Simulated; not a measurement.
**Calculated ¹²⁷I nuclear quadrupole resonance for NbI5**

Cell: a COD entry, atoms as given.

Space group P-1 (No. 2); a = 6.9770, b = 7.5910, c = 10.3220 Å, α = 109.07°, β = 90.93°, γ = 116.17°.

```csv
site,Wyckoff,site symmetry,x,y,z
Nb,2i,1,0.1066,0.2243,0.2242
I3,2i,1,0.8729,0.3883,0.1492
I5,2i,1,0.9219,0.1866,0.4415
I7,2i,1,0.3154,0.0051,0.2511
I9,2i,1,0.2483,0.1893,0.9545
I11,2i,1,0.4618,0.5921,0.3364
```

One atom of each set is listed.

Computed with an electronic-structure code: DFT, r2SCAN, plane waves and PAW, scalar-relativistic, 500 eV cutoff, Γ-centred 5×5×3 k-points, Fermi–Dirac smearing 0.01 eV.

¹²⁷I: I = 5/2, Q = -688.2 mb (year-2017 value). Static lattice, zero field.

Task: Predict the zero-field ¹²⁷I lines of each site.

Result: For I = 5/2 and η = 0 the lines are 3|C_Q|/20 and twice that; η pulls their ratio below 2. At large η the states mix, and weaker lines appear at sums of the main ones; lines under 5 % of the strongest are left out.

| site | atoms | V_zz (10²¹ V/m²) | C_Q (MHz) | η | line frequencies (MHz) |
| --- | --- | --- | --- | --- | --- |
| I3 | 2 | 21.9 | -364 | 0.08 | 55.0, 109.1 |
| I5 | 2 | 21.3 | -355 | 0.82 | 83.2, 96.7, 179.9 |
| I7 | 2 | 25.1 | -417 | 0.03 | 62.7, 125.2 |
| I9 | 2 | -41.2 | 686 | 0.25 | 109.8, 203.3 |
| I11 | 2 | 22.5 | -375 | 0.74 | 82.7, 103.5, 186.2 |

At I7 V_zz points along its bond to Nb (within 12°). At I9 V_zz stands upright on the plane of its two bonds (within 1°).

The atoms stand as deposited (largest force 0.19 eV/Å), and shifts of a few hundredths of an ångström can move small gradients by tens of per cent. Without spin–orbit coupling the gradients at and beside I can be off by some per cent, at some sites by more. With these PAW files V_zz is typically within 2 to 3 % of all-electron values, but misses above 10 % occur on I.

The run behind this (12 atoms in its input) took 12 min (wall time) on one thread of Arm Neoverse N1, with a peak memory of 2.6 GiB. The command was `dft run input.yaml --threads 1 --pin off --max-ram 3072MiB --backend cpu --events-out ev --progress --plain --runs-dir out`. The host was shared, and the program was a development build.
